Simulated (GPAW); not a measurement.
# Sn (Fd-3m) in GPAW: settings compared

The runs below take Sn through equation of state, band structure, with revPBE, PBE, rSCAN, mBEEF.

Everything below comes from runs of GPAW 26.7.0. Logs are shortened: lines on timing, memory, paths and dates and some standing lists are left out, and cuts for length are marked. The log counts tension as positive stress, the text compression.

## Step 1: The structure

The structure is cubic, space group Fd-3m (No. 227). Conventional cell: a = 6.467 Å, b = 6.467 Å, c = 6.467 Å, α = 90.00°, β = 90.00°, γ = 90.00°. Sn (site symmetry -43m) is surrounded by 4 Sn at 2.80 Å.

This isn't the form of Sn at room conditions, which is tetragonal (white tin).

## Step 2: Equation of state, revPBE

The input, run.py:

```python
from ase.eos import EquationOfState
from ase.io import Trajectory, read
from ase.units import GPa
from gpaw import GPAW, PW

atoms = read('Sn.xyz')

traj = Trajectory('eos.traj', 'w')
volumes, energies = [], []
for x in [0.94, 0.96, 0.98, 1.0, 1.02, 1.04, 1.06]:
    a = atoms.copy()
    a.set_cell(atoms.cell * x**(1 / 3), scale_atoms=True)
    calc = GPAW(mode=PW(600),
                xc='revPBE',
                kpts={'size': (6, 6, 6), 'gamma': True},
                occupations={'name': 'fermi-dirac', 'width': 0.05},
                nbands=24,
                convergence={'density': 1e-05, 'energy': 1e-05},
                maxiter=150,
                txt=f'eos-{x:.2f}.txt')
    a.calc = calc
    energies.append(a.get_potential_energy(force_consistent=True))
    volumes.append(a.get_volume())
    p = -a.get_stress()[:3].mean() / GPa
    calc.write(f'eos-{x:.2f}.gpw')
    traj.write(a)
    print(f'{x:.2f} {volumes[-1]:10.4f} A^3 {energies[-1]:14.6f} eV {p:9.3f} GPa', flush=True)

v0, e0, B = EquationOfState(volumes, energies, eos='birchmurnaghan').fit()
print(f'V0 = {v0:.4f} A^3, E0 = {e0:.6f} eV, B0 = {B / GPa:.2f} GPa')
```

The input, Sn.xyz:

```xyz
2
Lattice="0.0000000000 3.2333428000 3.2333428000 3.2333428000 0.0000000000 3.2333428000 3.2333428000 3.2333428000 0.0000000000" Properties=species:S:1:pos:R:3 pbc="T T T"
Sn     4.8500142000      4.8500142000      4.8500142000
Sn     3.2333428000      3.2333428000      3.2333428000
```

Potentials or basis: the program's PAW data sets (release 1.2.1) made for this functional, pw.

Started as:

```bash
$ OMP_NUM_THREADS=1 python run.py
```

What it wrote:

```text
__  _  _
 | _ |_)|_||  |
 |__||  | ||/\| - 26.7.0

Input parameters:
  mode=PW(ecut=600.0),
  convergence={'density': 1e-05, 'energy': 1e-05},
  kpts=MonkhorstPack(size=(6, 6, 6), gamma=True),
  maxiter=150,
  nbands=24,
  occupations=Occupations(name='fermi-dirac', width=0.05),
  xc=XC(name='revPBE')

Diagonalizing LCAO Hamiltonian
Converting LCAO to pw mode

            Sn

       Sn

Atoms  # Å, Bohr magnetons
|   | symbol |        x |        y |        z |    initial magnetic moments |
|---|--------|----------|----------|----------|-----------------------------|
| 0 |     Sn | 4.751007 | 4.751007 | 4.751007 | ( 0.0000,  0.0000,  0.0000) |
| 1 |     Sn | 3.167338 | 3.167338 | 3.167338 | ( 0.0000,  0.0000,  0.0000) |

Unit cell  # Å
| periodic |        x |        y |        z |  lengths |    angles |
|----------|----------|----------|----------|----------|-----------|
|      yes | 0.000000 | 3.167338 | 3.167338 | 4.479292 | 60.000000 |
|      yes | 3.167338 | 0.000000 | 3.167338 | 4.479292 | 60.000000 |
|      yes | 3.167338 | 3.167338 | 0.000000 | 4.479292 | 60.000000 |

Number of symmetries: 24
Symmetry operations  # r_c * U_cc + t_c -> r_c
|    | kind |            matrix            |
|----|------|------------------------------|
|  0 |  E   |  1, 0, 0,  0, 1, 0,  0, 0, 1 |
|  1 |  σ   |  1, 0, 0,  0, 0, 1,  0, 1, 0 |
|  2 |  σ   |  1, 0,-1,  0, 1,-1,  0, 0,-1 |
|  3 |  C3  |  1, 0,-1,  0, 0,-1,  0, 1,-1 |
|  4 |  C3  |  1,-1, 0,  0,-1, 1,  0,-1, 0 |
|  5 |  σ   |  1,-1, 0,  0,-1, 0,  0,-1, 1 |
|  6 |  σ   |  0, 1, 0,  1, 0, 0,  0, 0, 1 |
|  7 |  C3  |  0, 1, 0,  0, 0, 1,  1, 0, 0 |
|  8 |  C2  |  0, 1,-1,  1, 0,-1,  0, 0,-1 |
|  9 |  S4  |  0, 1,-1,  0, 0,-1,  1, 0,-1 |
| 10 |  C3  |  0, 0, 1,  1, 0, 0,  0, 1, 0 |
| 11 |  σ   |  0, 0, 1,  0, 1, 0,  1, 0, 0 |
| 12 |  S4  |  0, 0,-1,  1, 0,-1,  0, 1,-1 |
| 13 |  C3  |  0, 0,-1,  0, 1,-1,  1, 0,-1 |
| 14 |  S4  |  0,-1, 1,  1,-1, 0,  0,-1, 0 |
| 15 |  C2  |  0,-1, 1,  0,-1, 0,  1,-1, 0 |
| 16 |  C3  |  0,-1, 0,  1,-1, 0,  0,-1, 1 |
| 17 |  S4  |  0,-1, 0,  0,-1, 1,  1,-1, 0 |
| 18 |  S4  | -1, 1, 0, -1, 0, 1, -1, 0, 0 |
| 19 |  C3  | -1, 1, 0, -1, 0, 0, -1, 0, 1 |
| 20 |  C3  | -1, 0, 1, -1, 1, 0, -1, 0, 0 |
| 21 |  S4  | -1, 0, 1, -1, 0, 0, -1, 1, 0 |
| 22 |  σ   | -1, 0, 0, -1, 1, 0, -1, 0, 1 |
| 23 |  C2  | -1, 0, 0, -1, 0, 1, -1, 1, 0 |

BZ-sampling:
  Number of BZ points: 216
  Number of IBZ points: 16

  Monkhorst-Pack size: [6, 6, 6]
  Monkhorst-Pack shift: [0.08333333333333333, 0.08333333333333333, 0.08333333333333333]

K-points  # in reciprocal-cell coordinates
|     |                                coordinates |     weight |
|-----|--------------------------------------------|------------|
|   0 | (  0.00000000,   0.00000000,   0.00000000) | 0.00462963 |
|   1 | (  0.16666667,   0.16666667,   0.00000000) | 0.02777778 |
|   2 | (  0.16666667,   0.16666667,   0.16666667) | 0.03703704 |
|   3 | (  0.33333333,   0.16666667,   0.16666667) | 0.05555556 |
|   4 | (  0.33333333,   0.33333333,  -0.33333333) | 0.05555556 |
|   5 | (  0.33333333,   0.33333333,   0.00000000) | 0.02777778 |
|   6 | (  0.33333333,   0.33333333,   0.16666667) | 0.11111111 |
|   7 | (  0.33333333,   0.33333333,   0.33333333) | 0.03703704 |
|   8 | (  0.50000000,   0.33333333,  -0.33333333) | 0.11111111 |
|   9 | (  0.50000000,   0.33333333,  -0.16666667) | 0.05555556 |
| ... |                                            |            |
|  15 | (  0.50000000,   0.50000000,   0.50000000) | 0.01851852 |

Plane wave coefficients: 2138
Cutoff: 600.0 eV

Spin-components: 1 (collinear spins)
Bands:           24
Projectors:      12
Spin-degeneracy: 2
Datatype:        complex128

Parallelization:
  kpt:    1
  domain: 1
  band:   1

Density:
  Valence electrons: 28.0
  Components: 1
  Grid points: [27 27 27]
  Charge: 0.0  # |e|

Potential:
  Grid points: [27 27 27]

species:
  Sn:
    name:    Tin
    Z:       50.0
    valence: 14
    core:    36
    charge:  0.0  # [|e|]
    compensation charges:
      type: gauss
      rc: 0.38  # [Å]
      lmax: 2
    cutoffs:
      filter: 2.23  # [Å]
      core: 2.35  # [Å]
    projectors
    | kind |    occ | energy [eV] | rcut [Å] |
    |------|--------|-------------|----------|
    |   5s |  2.000 |     -10.469 |    1.201 |
    |   5p |  2.000 |      -3.642 |    1.270 |
    |   4d | 10.000 |     -25.826 |    1.185 |
    |    s |        |      16.742 |    1.201 |
    |    p |        |      23.569 |    1.270 |
    |    d |        |       1.385 |    1.185 |

    Using partial waves for Sn as LCAO basis

Reference energy: -336034.170368  # eV

eigensolver:
  PPCG
  Converge bands: occupied
  niter=2

density mixing:
  MSR1-Mixer
  Pratt-step length: 0.05
  Maximum mixing coefficient: 0.75
  Old densities: 10
  SVD Regularization: 0.005
  Good broyden scale: 1.0
  Trust region scale: 1.0
  Backstep threshold: 4.0
  History deletion threshold: 6.0
  Fourier metric: weight=20.0, sigma=0.015

occupation numbers:
  Fermi-Dirac:
    width: 0.0500  # eV

poisson solver:
  ecut: 4800.0  # eV

xc functional:
  name: revPBE with 2 nearest neighbor stencil

convergence criteria:
- Maximum integral of absolute [dens]ity change: 1e-05 electrons / valence electron
- Maximum [total energy] change in last 3 cyles: 1e-05 eV / valence electron
- Maximum integral of absolute [eigenst]ate change: 4e-08 eV^2 / valence electron
maximum number of iterations: 150

SCF iterations
|iter     | |      energy | eigst |  dens |
|---------|-|-------------|-------|-------|
|iter:   1| |   -7.273170 | +0.02 |       |
|iter:   2| |   -7.278140 | -2.27 | -1.43 |
|iter:   3| |   -7.265907 | -2.44 | -1.46 |
|iter:   4| |   -7.273639 | -2.99 | -1.96 |
|iter:   5| |   -7.274966 | -3.94 | -2.61 |
|iter:   6| |   -7.274997 | -5.50 | -3.61 |
|iter:   7| |   -7.274998c| -6.61 | -4.31 |
|iter:   8| |   -7.274998c| -7.85c| -4.79 |
|iter:   9| |   -7.274998c| -8.31c| -5.13c|

Converged in 9 steps
Energy contributions relative to reference atoms: (reference = -336034.170368)

Energy contributions:
  Kinetic:          17.638421
  Coulomb:         -15.349569
  Zero:              0.016901
  External:          0.000000
  Xc:               -9.579895
  Entropy:          -0.001712
  Spinorbit:         0.000000
  ----------------------------
  Free energy:      -7.275854
  Extrapolated:     -7.274998

dipole moment: (4.564114, 4.564114, 4.564114)  # |e|*Ang

Fermi level: 5.883
Eigenvalues  # (at kpt = [0.000, 0.000, 0.000])
| band index |      eig [eV] | occ [0-2] |
|------------|---------------|-----------|
|          0 |       -16.073 |     2.000 |
|        ... |               |           |
|          7 |       -15.632 |     2.000 |
|          8 |       -15.617 |     2.000 |
|          9 |       -15.617 |     2.000 |
|         10 |        -5.283 |     2.000 |
|         11 |         5.754 |     1.858 |
|         12 |         5.870 |     1.125 |
|         13 |         5.870 |     1.125 |
|         14 |         5.870 |     1.125 |
|         15 |         7.951 |     0.000 |
|         16 |         7.951 |     0.000 |
|         17 |         7.951 |     0.000 |
|         18 |        11.020 |     0.000 |
|         19 |        13.887 |     0.000 |
|         20 |        13.887 |     0.000 |
|         21 |        14.227 |     0.000 |
|         22 |        14.227 |     0.000 |
|         23 |        14.227 |     0.000 |

No gap
No difference between direct/indirect transitions

Stress tensor  # eV/Ang^3
|         x |         y |         z |
|-----------|-----------|-----------|
| -0.052829 |  0.000000 |  0.000000 |
|  0.000000 | -0.052829 |  0.000000 |
|  0.000000 |  0.000000 | -0.052829 |

# Writing to eos-0.94.gpw (mode='')
```

Run time: 2.2 min. Hardware: 1 thread of Arm Neoverse V1, shared host; peak memory 0.27 GiB.

What came out:

```
Equilibrium volume : 37.61 Å³/atom (rough: see the caveat)
Bulk modulus       : 34 GPa (rough)
```

Energy against volume, from the lowest point:
| volume (Å³/atom) | energy (meV/atom) |
| --- | --- |
| 31.775 | 121.69 |
| 32.451 | 88.91 |
| 33.127 | 61.86 |
| 33.803 | 39.93 |
| 34.479 | 22.62 |
| 35.155 | 9.44 |
| 35.831 | 0.00 |

Caveat: the minimum lies near or beyond the end of the volumes run.

## Step 3: Band structure, PBE

The input, run.py:

```python
import spglib
from ase import Atoms
from ase.dft.bandgap import bandgap
from ase.io import read, write
from gpaw import GPAW

atoms = read('Sn.cif')
cell, positions, numbers = spglib.find_primitive(
    (atoms.cell[:], atoms.get_scaled_positions(), atoms.numbers), symprec=1e-4)
atoms = Atoms(numbers, cell=cell, scaled_positions=positions, pbc=True)

calc = GPAW(mode='lcao',
            h=0.16,
            basis='sz(dzp)',
            xc='PBE',
            kpts={'size': (6, 6, 6), 'gamma': True},
            occupations={'name': 'fermi-dirac', 'width': 0.05},
            convergence={'density': 1e-05, 'energy': 1e-05},
            maxiter=150,
            txt='gpaw.txt')
atoms.calc = calc
energy = atoms.get_potential_energy()
forces = atoms.get_forces()
calc.write('gs.gpw')
write('result.traj', atoms)
print(f'Energy: {energy:.6f} eV')
print('Forces (eV/A):')
print(forces.round(4))
print('Fermi level:', round(calc.get_fermi_level(), 4), 'eV')
print(f'Gap: {bandgap(calc)[0]:.4f} eV, direct: {bandgap(calc, direct=True)[0]:.4f} eV')

path = atoms.cell.bandpath('GXWKGLUWLK,UX', npoints=100, eps=1e-4)
bs_calc = calc.fixed_density(kpts=path, symmetry='off', txt='bands.txt')
bs = bs_calc.band_structure()
bs.write('bs.json')
print(f'Gap on the path: {bandgap(bs_calc)[0]:.4f} eV')
```

The input, Sn.cif:

```cif
data_Sn
_cell_length_a 6.46668560
_cell_length_b 6.46668560
_cell_length_c 6.46668560
_cell_angle_alpha 90.00000000
_cell_angle_beta 90.00000000
_cell_angle_gamma 90.00000000
_space_group_name_H-M_alt 'Fd-3m'
_space_group_name_Hall 'F 4d 2 3 -1d'
_space_group_IT_number 227
loop_
_space_group_symop_operation_xyz
'x,y,z'
'-y+1/4,x+1/4,z+1/4'
'-x,-y+1/2,z+1/2'
'y+3/4,-x+1/4,z+3/4'
'x,-y,-z'
'-y+1/4,-x+3/4,-z+3/4'
'-x,y+1/2,-z+1/2'
'y+3/4,x+3/4,-z+1/4'
'z,x,y'
'z+1/4,-y+1/4,x+1/4'
'z+1/2,-x,-y+1/2'
'z+3/4,y+3/4,-x+1/4'
'-z,x,-y'
'-z+3/4,-y+1/4,-x+3/4'
'-z+1/2,-x,y+1/2'
'-z+1/4,y+3/4,x+3/4'
'y,z,x'
'x+1/4,z+1/4,-y+1/4'
'-y+1/2,z+1/2,-x'
'-x+1/4,z+3/4,y+3/4'
'-y,-z,x'
'-x+3/4,-z+3/4,-y+1/4'
'y+1/2,-z+1/2,-x'
'x+3/4,-z+1/4,y+3/4'
'-x+1/4,-y+1/4,-z+1/4'
'y,-x,-z'
'x+1/4,y+3/4,-z+3/4'
'-y+1/2,x,-z+1/2'
'-x+1/4,y+1/4,z+1/4'
'y,x+1/2,z+1/2'
'x+1/4,-y+3/4,z+3/4'
'-y+1/2,-x+1/2,z'
'-z+1/4,-x+1/4,-y+1/4'
'-z,y,-x'
'-z+3/4,x+1/4,y+3/4'
'-z+1/2,-y+1/2,x'
'z+1/4,-x+1/4,y+1/4'
'z+1/2,y,x+1/2'
'z+3/4,x+1/4,-y+3/4'
'z,-y+1/2,-x+1/2'
'-y+1/4,-z+1/4,-x+1/4'
[... 89 lines left out ...]
'-z+1/4,x+1/4,y+1/4'
'-z,-y+1/2,x+1/2'
'z+3/4,-x+1/4,y+3/4'
'z,y,x'
'z+1/4,x+1/4,-y+1/4'
'z+1/2,-y+1/2,-x'
'-y+3/4,-z+1/4,-x+3/4'
'-x+1/2,-z,y+1/2'
'y+1/4,-z+3/4,x+3/4'
'x+1/2,-z+1/2,-y'
'y+3/4,z+1/4,-x+3/4'
'x,z+1/2,y+1/2'
'-y+1/4,z+3/4,x+3/4'
'-x,z,-y'
'x+1/2,y+1/2,z'
'-y+3/4,x+3/4,z+1/4'
'-x+1/2,-y,z+1/2'
'y+1/4,-x+3/4,z+3/4'
'x+1/2,-y+1/2,-z'
'-y+3/4,-x+1/4,-z+3/4'
'-x+1/2,y,-z+1/2'
'y+1/4,x+1/4,-z+1/4'
'z+1/2,x+1/2,y'
'z+3/4,-y+3/4,x+1/4'
'z,-x+1/2,-y+1/2'
'z+1/4,y+1/4,-x+1/4'
'-z+1/2,x+1/2,-y'
'-z+1/4,-y+3/4,-x+3/4'
'-z,-x+1/2,y+1/2'
'-z+3/4,y+1/4,x+3/4'
'y+1/2,z+1/2,x'
'x+3/4,z+3/4,-y+1/4'
'-y,z,-x'
'-x+3/4,z+1/4,y+3/4'
'-y+1/2,-z+1/2,x'
'-x+1/4,-z+1/4,-y+1/4'
'y,-z,-x'
'x+1/4,-z+3/4,y+3/4'
'-x+3/4,-y+3/4,-z+1/4'
'y+1/2,-x+1/2,-z'
'x+3/4,y+1/4,-z+3/4'
'-y,x+1/2,-z+1/2'
'-x+3/4,y+3/4,z+1/4'
'y+1/2,x,z+1/2'
'x+3/4,-y+1/4,z+3/4'
'-y,-x,z'
'-z+3/4,-x+3/4,-y+1/4'
'-z+1/2,y+1/2,-x'
'-z+1/4,x+3/4,y+3/4'
'-z,-y,x'
'z+3/4,-x+3/4,y+1/4'
'z,y+1/2,x+1/2'
'z+1/4,x+3/4,-y+3/4'
'z+1/2,-y,-x+1/2'
'-y+3/4,-z+3/4,-x+1/4'
'-x+1/2,-z+1/2,y'
'y+1/4,-z+1/4,x+1/4'
'x+1/2,-z,-y+1/2'
'y+3/4,z+3/4,-x+1/4'
'x,z,y'
'-y+1/4,z+1/4,x+1/4'
'-x,z+1/2,-y+1/2'
loop_
_atom_site_label
_atom_site_type_symbol
_atom_site_symmetry_multiplicity
_atom_site_Wyckoff_symbol
_atom_site_fract_x
_atom_site_fract_y
_atom_site_fract_z
_atom_site_occupancy
Sn1 Sn 8 a 0.2500000000 0.2500000000 0.2500000000 1
```

Potentials or basis: GPAW PAW data sets (gpaw-data 1.2.1), lcao:sz(dzp).

Started as:

```bash
$ OMP_NUM_THREADS=1 python run.py
```

It took 13 s on 1 thread of Arm Neoverse V1, shared host; peak memory 0.19 GiB.

The run converged, but some of its settings lie outside the range that counts as converged, so its numbers aren't taken as properties of the crystal.

Results:

| Quantity | Value |
| --- | --- |
| Free energy | -5.8394 eV |
| Band gap along the path | none (metal or under the smearing width) |

Caveat: the real-space grid adds noise to forces; spin-orbit coupling is left out, which moves the levels of the heavy elements; the basis of atomic orbitals isn't converged, which shifts pressures, moduli and gaps.

## Step 4: Band structure, PBE

Edit run.py of step 3 so:

```diff
@@ -1,3 +1 @@
-import spglib
-from ase import Atoms
 from ase.dft.bandgap import bandgap
@@ -6,6 +4,3 @@
 
-atoms = read('Sn.cif')
-cell, positions, numbers = spglib.find_primitive(
-    (atoms.cell[:], atoms.get_scaled_positions(), atoms.numbers), symprec=1e-4)
-atoms = Atoms(numbers, cell=cell, scaled_positions=positions, pbc=True)
+atoms = read('POSCAR')
 
@@ -13,3 +8,3 @@
             h=0.16,
-            basis='sz(dzp)',
+            basis='dzp',
             xc='PBE',
@@ -31,3 +26,3 @@
 
-path = atoms.cell.bandpath('GXWKGLUWLK,UX', npoints=100, eps=1e-4)
+path = atoms.cell.bandpath('GXWKGLUWLK,UX', npoints=60, eps=1e-4)
 bs_calc = calc.fixed_density(kpts=path, symmetry='off', txt='bands.txt')
```

The input, POSCAR:

```
Sn
1.0
    0.0000000000      3.2333428000      3.2333428000
    3.2333428000      0.0000000000      3.2333428000
    3.2333428000      3.2333428000      0.0000000000
Sn
2
Direct
    0.7500000000      0.7500000000      0.7500000000
    0.5000000000      0.5000000000      0.5000000000
```

Potentials or basis: GPAW PAW data sets (gpaw-data 1.2.1), lcao:dzp.

Started as:

```bash
$ OMP_NUM_THREADS=1 python run.py
```

It took 55 s on 1 thread of Arm Neoverse V1, shared host; peak memory 0.22 GiB.

It converged, with:

| Quantity | Value |
| --- | --- |
| Free energy | -7.3089 eV |
| Band gap along the path | none (metal or under the smearing width) |

Levels at the corners of the path, in eV from the Fermi level:
| point | band 10 | band 11 | band 12 | band 13 | band 14 | band 15 | band 16 | band 17 |
| --- | --- | --- | --- | --- | --- | --- | --- | --- |
| Γ | -21.35 | -10.67 | -0.56 | 0.05 | 0.05 | 0.05 | 2.22 | 2.22 |
| X | -21.28 | -7.56 | -7.56 | -2.51 | -2.51 | 0.86 | 0.86 | 8.01 |
| W | -21.26 | -7.50 | -7.50 | -3.10 | -3.10 | 3.55 | 3.55 | 4.24 |
| K | -21.26 | -7.97 | -7.07 | -3.43 | -2.15 | 1.13 | 3.54 | 6.07 |
| Γ | -21.35 | -10.67 | -0.56 | 0.05 | 0.05 | 0.05 | 2.22 | 2.22 |
| L | -21.30 | -9.04 | -6.35 | -1.16 | -1.16 | 0.05 | 3.32 | 3.32 |
| U | -21.26 | -7.97 | -7.07 | -3.43 | -2.15 | 1.13 | 3.54 | 6.07 |
| W | -21.26 | -7.50 | -7.50 | -3.10 | -3.10 | 3.55 | 3.55 | 4.24 |
| L | -21.30 | -9.04 | -6.35 | -1.16 | -1.16 | 0.05 | 3.32 | 3.32 |
| K | -21.26 | -7.97 | -7.07 | -3.43 | -2.15 | 1.13 | 3.54 | 6.07 |
| U | -21.26 | -7.97 | -7.07 | -3.43 | -2.15 | 1.13 | 3.54 | 6.07 |
| X | -21.28 | -7.56 | -7.56 | -2.51 | -2.51 | 0.86 | 0.86 | 8.01 |

Caveat: the real-space grid adds noise to forces; spin-orbit coupling is left out, which moves the levels of the heavy elements; the basis of atomic orbitals isn't converged, which shifts pressures, moduli and gaps.

[end of part 1 of 2]
